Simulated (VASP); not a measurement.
# BaO2 (I4/mmm) in VASP: settings compared

One crystal, BaO2, is run at these levels: LDA, PBE+D3(BJ); tasks: relaxation of cell and atoms.

Program: VASP 6.6.1. These are calculated values, not measurements. Logs are shortened: lines on timing, memory, paths and dates and some standing lists are left out, and cuts for length are marked.

## 1. The crystal as given

It takes space group I4/mmm (No. 139, tetragonal). The conventional cell has a = 3.802 Å, b = 3.802 Å, c = 6.779 Å, α = 90.00°, β = 90.00°, γ = 90.00°. Ba (site symmetry 4/mmm) has 10 O at 2.65 to 2.79 Å as nearest neighbours. O (site symmetry 4mm) is surrounded by 1 O at 1.48 Å.

## 2. Relaxation of cell and atoms, LDA

INCAR reads:

```
ALGO     = Normal         # electronic algorithm
EDIFF    = 1E-6           # SCF threshold, eV
EDIFFG   = -0.01          # ionic threshold
ENCUT    = 600            # plane-wave cutoff, eV
GGA      = CA             # functional
IBRION   = 2              # ionic algorithm
ISIF     = 3              # what is computed and relaxed
ISMEAR   = 0              # smearing method
LASPH    = T              # aspherical terms in the spheres
LCHARG   = F              # write CHGCAR
LREAL    = F              # projectors in reciprocal space
LWAVE    = F              # write WAVECAR
NELM     = 80             # most SCF steps
NSW      = 90             # ionic steps
PREC     = Accurate       # precision mode
SIGMA    = 0.03           # smearing width, eV
```

KPOINTS reads:

```
k-points
0
Gamma
  10 10 10
```

POSCAR reads:

```
BaO2
1.0
   -1.9008000000      1.9008000000      3.3893000000
    1.9008000000     -1.9008000000      3.3893000000
    1.9008000000      1.9008000000     -3.3893000000
Ba O
1 2
Direct
    0.0000000000      0.0000000000      0.0000000000
    0.3907000000      0.3907000000      0.0000000000
    0.6093000000      0.6093000000      0.0000000000
```

Potentials or basis: VASP PAW LDA potentials, release 64 (Ba_sv, O).

Command:

```console
$ cat potpaw_LDA.64/Ba_sv/POTCAR potpaw_LDA.64/O/POTCAR > POTCAR
$ mpirun -np 1 vasp_std > vasp.out
```

OUTCAR:

```text
EDIFF = 1E-6
   EDIFFG = -0.01
   ENCUT = 600
   GGA = CA
   IBRION = 2
   ISIF = 3
   ISMEAR = 0
   LASPH = T
   LREAL = F
   NELM = 80
   NSW = 90
   PREC = Accurate

 ion  position               nearest neighbor table
   1  0.000  0.000  0.000-   2 2.65   3 2.65   3 2.79   3 2.79   3 2.79   2 2.79   2 2.79   2 2.79
                             3 2.79   2 2.79
   2  0.391  0.391  0.000-   3 1.48   1 2.65   1 2.79   1 2.79   1 2.79   1 2.79
   3  0.609  0.609  0.000-   2 1.48   1 2.65   1 2.79   1 2.79   1 2.79   1 2.79

  LATTYP: Found a body centered tetragonal cell.
 ALAT       =     3.8016000000
 C/A-ratio  =     1.7830913300

  Lattice vectors:

 A1 = (  -1.9008000000,   1.9008000000,   3.3893000000)
 A2 = (   1.9008000000,  -1.9008000000,   3.3893000000)
 A3 = (   1.9008000000,   1.9008000000,  -3.3893000000)

Analysis of symmetry for initial positions (statically):
=====================================================================
 Subroutine PRICEL returns:
 Original cell was already a primitive cell.

 Routine SETGRP: Setting up the symmetry group for a
 body centered tetragonal supercell.

 Subroutine GETGRP returns: Found 16 space group operations
 (whereof 16 operations were pure point group operations)
 out of a pool of 16 trial point group operations.

The static configuration has the point symmetry D_4h.

Analysis of symmetry for dynamics (positions and initial velocities):
=====================================================================
 Subroutine PRICEL returns:
 Original cell was already a primitive cell.

 Routine SETGRP: Setting up the symmetry group for a
 body centered tetragonal supercell.

 Subroutine GETGRP returns: Found 16 space group operations
 (whereof 16 operations were pure point group operations)
 out of a pool of 16 trial point group operations.

The dynamic configuration has the point symmetry D_4h.

 Subroutine INISYM returns: Found 16 space group operations
 (whereof 16 operations are pure point group operations),
 and found     1 'primitive' translations

----------------------------------------------------------------------------------------

                                     Primitive cell

  volume of cell :      48.9827

  direct lattice vectors                    reciprocal lattice vectors
    -1.900800000  1.900800000  3.389300000     0.000000000  0.263047138  0.147523087
     1.900800000 -1.900800000  3.389300000     0.263047138  0.000000000  0.147523087
     1.900800000  1.900800000 -3.389300000     0.263047138  0.263047138  0.000000000

  length of vectors
     4.325902885  4.325902885  4.325902885     0.301590547  0.301590547  0.372004830

  position of ions in fractional coordinates (direct lattice)
     0.000000000  0.000000000  0.000000000
     0.390700000  0.390700000  0.000000000
     0.609300000  0.609300000  0.000000000

  ion indices of the primitive-cell ions
   primitive index   ion index
                 1           1
                 2           2
                 3           3

----------------------------------------------------------------------------------------

 KPOINTS: k-points

Automatic generation of k-mesh.
 Grid dimensions read from file:
 generate k-points for:   10   10   10

 Generating k-lattice:

  Cartesian coordinates                     Fractional coordinates (reciprocal lattice)
     0.000000000  0.026304714  0.014752309     0.100000000  0.000000000 -0.000000000
     0.026304714  0.000000000  0.014752309     0.000000000  0.100000000 -0.000000000
     0.026304714  0.026304714  0.000000000     0.000000000  0.000000000  0.100000000

  Length of vectors
     0.030159055  0.030159055  0.037200483

  Shift w.r.t. Gamma in fractional coordinates (k-lattice)
     0.000000000  0.000000000  0.000000000

 Subroutine IBZKPT returns following result:
 ===========================================

 Found    102 irreducible k-points:

 Following reciprocal coordinates:
            Coordinates               Weight
  0.000000  0.000000  0.000000      1.000000
[... 39 lines left out ...]
   LHFCALC =     F    Hartree Fock is set to
   AEXX    =    0.0000 exact exchange contribution
   IVDW    =     0    specifies the selected vdW correction
   LEPSILON=     F    determine dielectric tensor
   LRPA    =     F    only Hartree local field effects (RPA)
 conjugate gradient relaxation of ions
 non-spin polarized calculation
 Gauss-broadening in eV      SIGMA  =   0.03
  energy-cutoff  :      600.00
  volume of cell :       48.98
 maximum number of plane-waves:      1661
   NGX = 17   NGY = 17   NGZ = 17

--------------------------------------- Ionic step        1  -------------------------------------------

 number of electron      21.9999998 magnetization

 Free energy of the ion-electron system (eV)
  ---------------------------------------------------
  ext. energy  EPLUGINS =         0.00000000
  ---------------------------------------------------
  free energy    TOTEN  =       -19.47284516 eV

  energy without entropy =      -19.47284516  energy(sigma->0) =      -19.47284516

------------------------ aborting loop because EDIFF is reached ----------------------------------------

  FORCE on cell =-STRESS in cart. coord.  units (eV):
  Direction    XX          YY          ZZ          XY          YZ          ZX
  --------------------------------------------------------------------------------------
  -------------------------------------------------------------------------------------
  Total       -0.7519356     -0.7519356     -1.1062996      0.0000000      0.0000000      0.0000000
  in kB      -24.5950884    -24.5950884    -36.1859921      0.0000000      0.0000000      0.0000000
  external PRESSURE =     -28.4587229 kB  Pullay stress =       0.0000000 kB
[... 281 lines left out ...]
  energy  without entropy=      -19.4861352735  energy(sigma->0) =      -19.48613527

--------------------------------------- Ionic step        9  -------------------------------------------

 number of electron      21.9999997 magnetization

 Free energy of the ion-electron system (eV)
  ---------------------------------------------------
  ext. energy  EPLUGINS =         0.00000000
  ---------------------------------------------------
  free energy    TOTEN  =       -19.48613520 eV

  energy without entropy =      -19.48613520  energy(sigma->0) =      -19.48613520

 E-fermi :   2.5668     XC(G=0): -10.6485

 val. band max:        2.4079539817   @ k =   0.5000   0.5000   0.5000
 cond. band min:       4.2785827024   @ k =   0.5000   0.5000   0.5000
 fundamental gap:      1.8706287207
 Fermi energy:         2.5668383059

 k-point     1 :       0.0000    0.0000    0.0000
  band No.  band energies     occupation
      1     -23.7650      2.00000
      2     -18.2848      2.00000
      3     -11.5978      2.00000
      4      -8.4223      2.00000
      5      -8.4223      2.00000
      6      -8.4005      2.00000
      7      -4.1607      2.00000
      8      -1.1915      2.00000
      9      -1.1915      2.00000
     10       1.1331      2.00000
     11       1.1331      2.00000
     12       5.5101      0.00000
     13       6.9923      0.00000
     14       7.6558      0.00000
     15       9.7388      0.00000
[... 397 lines left out ...]
 k-point    24 :       0.4000    0.3000   -0.0000
  band No.  band energies     occupation
      1     -23.3313      2.00000
      2     -18.6836      2.00000
      3     -12.0152      2.00000
      4      -9.5551      2.00000
      5      -8.9726      2.00000
      6      -8.5264      2.00000
      7      -2.8355      2.00000
      8      -1.7503      2.00000
      9      -1.0628      2.00000
     10       1.0577      2.00000
     11       1.8493      2.00000
     12       6.2424      0.00000
     13       8.3517      0.00000
     14       9.1196      0.00000
     15       9.9387      0.00000

 [... further k-points ...]

------------------------ aborting loop because EDIFF is reached ----------------------------------------

  FORCE on cell =-STRESS in cart. coord.  units (eV):
  Direction    XX          YY          ZZ          XY          YZ          ZX
  --------------------------------------------------------------------------------------
  -------------------------------------------------------------------------------------
  Total        0.0237172      0.0237172      0.0052107      0.0000000      0.0000000      0.0000000
  in kB        0.7997617      0.7997617      0.1757071      0.0000000      0.0000000      0.0000000
  external PRESSURE =       0.5917435 kB  Pullay stress =       0.0000000 kB
[... 18 lines left out ...]
  FREE ENERGIE OF THE ION-ELECTRON SYSTEM (eV)
  ---------------------------------------------------
  free  energy   TOTEN  =       -19.4861352017 eV

  energy  without entropy=      -19.4861352017  energy(sigma->0) =      -19.48613520

 reached required accuracy - stopping structural energy minimisation
```

Wall time 4.1 min (1 thread of Intel Xeon Platinum 8488C (Sapphire Rapids), shared host); peak memory 0.24 GiB.

What came out:

```
Free energy                            : -19.4861 eV
Relaxed volume                         : 15.84 Å³/atom
Relaxed cell                           : a = 4.282 Å, b = 4.282 Å, c = 4.282 Å, α = 127.87°, β = 127.87°, γ = 76.84°
Space group after relaxing (to 0.05 Å) : I4/mmm (No. 139)
Energy gained by relaxing              : 4.4 meV/atom
Ionic steps                            : 9
Pressure after relaxing                : 0.1 GPa
Largest force after relaxing           : 0.010 eV/Å
Band gap on the k mesh                 : 1.87 eV, direct
```

Forces on the atoms (eV/Å):
```
Ba   0.000  0.000  0.000
O    0.000  0.000 -0.010
O    0.000  0.000  0.010
```

The path:
```tsv
step	energy change (eV)	largest force (eV/Å)	pressure (GPa)	volume (Å³)
1	0.0000	0.2914	-2.85	48.98
2	0.0073	1.0443	2.43	46.95
3	-0.0104	0.2477	-0.69	48.08
4	-0.0126	0.1078	0.30	47.30
5	-0.0133	0.0034	-0.02	47.55
6	-0.0133	0.0014	-0.03	47.54
7	-0.0133	0.0141	0.08	47.50
8	-0.0133	0.0121	0.07	47.51
9	-0.0133	0.0099	0.06	47.51
```

Final structure:
```xyz
3
Lattice="-1.8817 1.8817 3.3548 1.8817 -1.8817 3.3548 1.8817 1.8817 -3.3548" Properties=species:S:1:pos:R:3 pbc="T T T"
Ba    0.0000    0.0000    0.0000
O     0.0000    0.0000    2.6218
O     0.0000    0.0000    4.0879
```

Levels at points of the mesh, in eV from the valence-band top:
```tsv
k point	band 7	band 8	band 9	band 10	band 11	band 12	band 13	band 14	band 15
(0.00, 0.00, 0.00)	-6.57	-3.60	-3.60	-1.27	-1.27	3.10	4.58	5.25	7.33
(0.50, 0.00, 0.00)	-4.98	-4.98	-4.84	-0.47	-0.35	3.11	4.91	5.99	7.26
(0.50, 0.50, 0.00)	-5.93	-3.21	-3.17	-2.49	-0.27	4.96	6.42	6.66	8.11
(0.50, 0.50, 0.50)	-5.51	-3.55	-3.55	0.00	0.00	1.87	4.47	5.95	8.10
```

Caveat: spin-orbit coupling is left out, which moves the levels of the heavy elements.

## 3. Relaxation of cell and atoms, LDA

This run uses another cell than the first one, of 15.84 Å³/atom, 0.970 times its volume.

Edit INCAR of step 2 so:

```diff
@@ -1,4 +1,4 @@
 ALGO     = Normal         # electronic algorithm
-EDIFF    = 1E-6           # SCF threshold, eV
-EDIFFG   = -0.01          # ionic threshold
+EDIFF    = 1E-7           # SCF threshold, eV
+EDIFFG   = -0.005         # ionic threshold
 ENCUT    = 600            # plane-wave cutoff, eV
```

KPOINTS is that of step 2.

POSCAR reads:

```
BaO2                                    
1.0
   -1.8816625993      1.8816625993      3.3548287186
    1.8816625993     -1.8816625993      3.3548287186
    1.8816625993      1.8816625993     -3.3548287186
  Ba              O             
     1     2
Direct
     0.0000000000000000    0.0000000000000000    0.0000000000000000
     0.3907441142602539    0.3907441142602539    0.0000000000000000
     0.6092558857397461    0.6092558857397461    0.0000000000000000
```

Potentials or basis: VASP PAW LDA potentials, release 64 (Ba_sv, O).

Command:

```console
$ cat potpaw_LDA.64/Ba_sv/POTCAR potpaw_LDA.64/O/POTCAR > POTCAR
$ mpirun -np 1 vasp_std > vasp.out
```

Wall time 2.3 min (1 thread of Intel Xeon Platinum 8488C (Sapphire Rapids), shared host); peak memory 0.23 GiB.

It converged, with:

```yaml
Free_energy: -19.4835 eV
Relaxed_volume: 15.85 Å³/atom
Relaxed_cell: a = 4.282 Å, b = 4.282 Å, c = 4.282 Å, α = 127.84°, β = 127.84°, γ = 76.88°
Space_group_after_relaxing_to_0.05_Å: I4/mmm (No. 139)
Energy_gained_by_relaxing: 0.0 meV/atom
Ionic_steps: 5
Pressure_after_relaxing: 0.0 GPa
Band_gap_on_the_k_mesh: 1.87 eV, direct
```

Final structure:
```xyz
3
Lattice="-1.8826 1.8826 3.3541 1.8826 -1.8826 3.3541 1.8826 1.8826 -3.3541" Properties=species:S:1:pos:R:3 pbc="T T T"
Ba    0.0000    0.0000    0.0000
O     0.0000    0.0000    2.6209
O     0.0000    0.0000    4.0874
```

Levels at points of the mesh, in eV from the valence-band top:
| k point | band 7 | band 8 | band 9 | band 10 | band 11 | band 12 | band 13 | band 14 | band 15 |
| --- | --- | --- | --- | --- | --- | --- | --- | --- | --- |
| (0.00, 0.00, 0.00) | -6.57 | -3.60 | -3.60 | -1.28 | -1.28 | 3.10 | 4.57 | 5.24 | 7.33 |
| (0.50, 0.00, 0.00) | -4.98 | -4.97 | -4.83 | -0.47 | -0.35 | 3.11 | 4.91 | 5.99 | 7.25 |
| (0.50, 0.50, 0.00) | -5.93 | -3.21 | -3.18 | -2.49 | -0.26 | 4.96 | 6.41 | 6.65 | 8.10 |
| (0.50, 0.50, 0.50) | -5.51 | -3.55 | -3.55 | 0.00 | 0.00 | 1.87 | 4.47 | 5.94 | 8.09 |

Caveat: spin-orbit coupling is left out, which moves the levels of the heavy elements.

## 4. Relaxation of cell and atoms, PBE+D3(BJ)

INCAR reads:

```
SYSTEM = BaO2
PREC = Accurate
ENCUT = 600
EDIFF = 1E-6
ISMEAR = 0
SIGMA = 0.03
LREAL = .FALSE.
LASPH = .TRUE.
NELM = 80
ALGO = Normal
ISIF = 3
LWAVE = .FALSE.
LCHARG = .FALSE.
GGA = PE
IVDW = 12
IBRION = 2
NSW = 90
EDIFFG = -0.01
```

KPOINTS reads:

```
regular mesh
0
G
  10 10 10
  0 0 0
```

POSCAR reads:

```
BaO2
1.0
   -1.9008000000      1.9008000000      3.3893000000
    1.9008000000     -1.9008000000      3.3893000000
    1.9008000000      1.9008000000     -3.3893000000
Ba O
1 2
Direct
    0.0000000000      0.0000000000      0.0000000000
    0.3907000000      0.3907000000      0.0000000000
    0.6093000000      0.6093000000      0.0000000000
```

Potentials or basis: VASP PAW PBE potentials, release 64 (Ba_sv, O).

Command:

```console
$ cat potpaw_PBE.64/Ba_sv/POTCAR potpaw_PBE.64/O/POTCAR > POTCAR
$ mpirun -np 1 vasp_std > vasp.out
```

Wall time 7.6 min (1 thread of Intel Xeon Platinum 8488C (Sapphire Rapids), shared host); peak memory 0.29 GiB.

Results (log left out):

```yaml
Free_energy: -17.9036 eV
Relaxed_volume: 16.94 Å³/atom
Relaxed_cell: a = 4.390 Å, b = 4.390 Å, c = 4.390 Å, α = 128.18°, β = 128.18°, γ = 76.34°
Space_group_after_relaxing_to_0.05_Å: I4/mmm (No. 139)
Energy_gained_by_relaxing: 6.0 meV/atom
Ionic_steps: 7
Pressure_after_relaxing: 0.0 GPa
Largest_force_after_relaxing: 0.004 eV/Å
Band_gap_on_the_k_mesh: 2.24 eV, direct
Dispersion_energy_per_atom: -0.178 eV
```

Forces in eV/Å, atoms in the order of the input:
```
Ba   0.000  0.000  0.000
O    0.000  0.000 -0.004
O    0.000  0.000  0.004
```

The path:
| step | energy change (eV) | largest force (eV/Å) | pressure (GPa) | volume (Å³) |
| --- | --- | --- | --- | --- |
| 1 | 0.0000 | 0.2766 | 3.18 | 48.98 |
| 2 | 0.0008 | 0.8455 | -1.67 | 51.32 |
| 3 | -0.0134 | 0.3135 | 0.66 | 50.10 |
| 4 | -0.0174 | 0.0596 | -0.22 | 51.01 |
| 5 | -0.0177 | 0.0205 | -0.05 | 50.82 |
| 6 | -0.0179 | 0.0097 | -0.02 | 50.82 |
| 7 | -0.0180 | 0.0042 | 0.02 | 50.81 |

Final structure:
```
Ba O
1.0
    -1.91838    1.91838    3.45146
     1.91838   -1.91838    3.45146
     1.91838    1.91838   -3.45146
Ba O
1 2
Direct
  0.00000 0.00000 0.00000
  0.39139 0.39139 0.00000
  0.60861 0.60861 0.00000
```

Levels at points of the mesh, in eV from the valence-band top:
```tsv
k point	band 9	band 10	band 11	band 12	band 13	band 14
(0.00, 0.00, 0.00)	-3.36	-1.09	-1.09	3.31	4.57	4.90
(0.50, 0.00, 0.00)	-4.41	-0.43	-0.30	2.97	4.93	5.90
(0.50, 0.50, 0.00)	-3.05	-2.15	-0.25	4.62	6.21	6.45
(0.50, 0.50, 0.50)	-3.38	0.00	0.00	2.24	4.10	5.78
```

Caveat: spin-orbit coupling is left out, which moves the levels of the heavy elements.

## 5. Relaxation of cell and atoms, PBE+D3(BJ)

This run uses another cell than the first one, of 16.94 Å³/atom, 1.037 times its volume.

Edit INCAR of step 4 so:

```diff
@@ -3,3 +3,3 @@
 ENCUT = 600
-EDIFF = 1E-6
+EDIFF = 1E-7
 ISMEAR = 0
@@ -17,2 +17,2 @@
 NSW = 90
-EDIFFG = -0.01
+EDIFFG = -0.005
```

KPOINTS is that of step 4.

POSCAR reads:

```
BaO2                                    
1.0
   -1.9183838381      1.9183838381      3.4514565709
    1.9183838381     -1.9183838381      3.4514565709
    1.9183838381      1.9183838381     -3.4514565709
  Ba              O             
     1     2
Direct
     0.0000000000000000    0.0000000000000000    0.0000000000000000
     0.3913851843820421    0.3913851843820421    0.0000000000000000
     0.6086148156179580    0.6086148156179580    0.0000000000000000
```

Command:

```console
$ cat potpaw_PBE.64/Ba_sv/POTCAR potpaw_PBE.64/O/POTCAR > POTCAR
$ mpirun -np 1 vasp_std > vasp.out
```

It took 2.1 min on 1 thread of Intel Xeon Platinum 8488C (Sapphire Rapids), shared host; peak memory 0.27 GiB.

It converged, with:

| Quantity | Value |
| --- | --- |
| Free energy | -17.9065 eV |
| Pressure after relaxing | 0.0 GPa |
| Band gap on the k mesh | 2.24 eV, direct |
| Dispersion energy per atom | -0.178 eV |

Final structure:
```cif
data_structure
_symmetry_space_group_name_H-M 'P 1'
_symmetry_Int_Tables_number 1
_cell_length_a 4.3901
_cell_length_b 4.3901
_cell_length_c 4.3901
_cell_angle_alpha 128.177
_cell_angle_beta 128.177
_cell_angle_gamma 76.338
_cell_volume 50.81
loop_
_atom_site_label
_atom_site_type_symbol
_atom_site_fract_x
_atom_site_fract_y
_atom_site_fract_z
_atom_site_occupancy
Ba1 Ba 0.00000 0.00000 0.00000 1
O1 O 0.39139 0.39139 0.00000 1
O2 O 0.60861 0.60861 0.00000 1
```

Levels at points of the mesh, in eV from the valence-band top:
```
           k point  band 9  band 10  band 11  band 12  band 13  band 14
(0.00, 0.00, 0.00)   -3.36    -1.09    -1.09     3.31     4.57     4.90
(0.50, 0.00, 0.00)   -4.41    -0.43    -0.30     2.97     4.93     5.90
(0.50, 0.50, 0.00)   -3.05    -2.15    -0.25     4.62     6.21     6.45
(0.50, 0.50, 0.50)   -3.38     0.00     0.00     2.24     4.10     5.78
```

Caveat: the relaxation stopped at its first step, so nothing moved; spin-orbit coupling is left out, which moves the levels of the heavy elements.
